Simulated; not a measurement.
The system is TiRh.

```
Rh Ti
1.0
     2.98800    0.00000    0.00000
     0.00000    2.98800    0.00000
     0.00000    0.00000    3.35000
Rh Ti
1 1
Direct
  0.00000 0.00000 0.00000
  0.50000 0.50000 0.50000
```

- Program: an electronic-structure code
- Task: relaxation of cell and atoms
- Functional: PBEsol
- Potentials or basis: built-in PAW
- Cutoff: 420 eV (not typed: the program's choice for these potentials)
- k mesh: 9 × 9 × 8
- Occupations: fermi-dirac, width 0.05 eV
- Spin: no spin polarisation

At the start: volume 14.95 Å³/atom.

How do energy, volume and symmetry change on relaxing?

It ends after 6 steps and the volume is 14.44 Å³/atom (-3.4 %); space group P4/mmm (No. 123, to 0.05 Å).

Step by step:
| step | energy change (eV) | largest force (eV/Å) | volume (Å³) |
| --- | --- | --- | --- |
| 1 | 0.0000 | 0.0000 | 29.91 |
| 2 | -0.0084 | 0.0000 | 27.96 |
| 3 | -0.0286 | 0.0000 | 28.93 |
| 4 | -0.0289 | 0.0000 | 28.89 |
| 5 | -0.0289 | 0.0000 | 28.89 |
| 6 | -0.0285 | 0.0000 | 28.89 |

Final structure:
```
Rh Ti
1.0
     2.92219    0.00000    0.00000
     0.00000    2.92219    0.00000
     0.00000    0.00000    3.38284
Rh Ti
1 1
Direct
  0.00000 0.00000 0.00000
  0.50000 0.50000 0.50000
```

Caveat: the plane-wave basis is chosen anew once the cell has moved, so the energies of steps on either side of that aren't comparable; the PAW data sets come from PBE, with cores solved anew for the run's functional, which leaves a small shift of forces and pressure.

The PBEsol cell relaxation behind this (2 atoms in its input) took 8.1 s of wall time on 2 threads of Arm Neoverse V1, with a peak memory of 0.35 GiB. The command was `dft run input.yaml --threads 2 --pin off --max-ram 5632MiB --backend cpu --events-out ev --progress --plain --runs-dir out`. The host was shared, so the time is rough. The program was a development build.
